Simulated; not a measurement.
# CuPd across functionals

```
Cu Pd
1.0
     2.98042    0.00000    0.00000
     0.00000    2.98042    0.00000
     0.00000    0.00000    2.98042
Cu Pd
1 1
Cartesian
  0.0000 0.0000 0.0000
  1.4902 1.4902 1.4902
```

Atom numbers follow the list: Cu1, Pd2.

Structure from Materials Project entry mp-1018029 (possibly hypothetical), not relaxed further.

Spin polarisation is left out, and whether a magnetic state lies lower isn't shown here.

One fixed cell is solved with several functionals by all-electron LAPW, scalar-relativistically. A positive pressure means that the functional wants a larger cell.

Numerical set-up: a Γ-centred 12×12×12 k mesh, Fermi–Dirac smearing of 0.08 eV, basis error target 0.25 meV/atom, no spin polarisation.

```json
{"setting": "PBEsol", "P (GPa)": "-3.36", "lowest level at Γ above −25 eV, from the valence-band top or, without a gap, the Fermi level (eV)": "-7.92"}
{"setting": "LDA", "P (GPa)": "-9.34", "lowest level at Γ above −25 eV, from the valence-band top or, without a gap, the Fermi level (eV)": "-7.91"}
{"setting": "r²SCAN", "P (GPa)": "-0.14", "lowest level at Γ above −25 eV, from the valence-band top or, without a gap, the Fermi level (eV)": "-7.96"}
{"setting": "PBE", "P (GPa)": "5.68", "lowest level at Γ above −25 eV, from the valence-band top or, without a gap, the Fermi level (eV)": "-7.85"}
```

Cost: 4 timed runs behind this (inputs of 2 atoms) took 37 to 46 s of wall time each, on one thread (processor not recorded). The program was a development build.
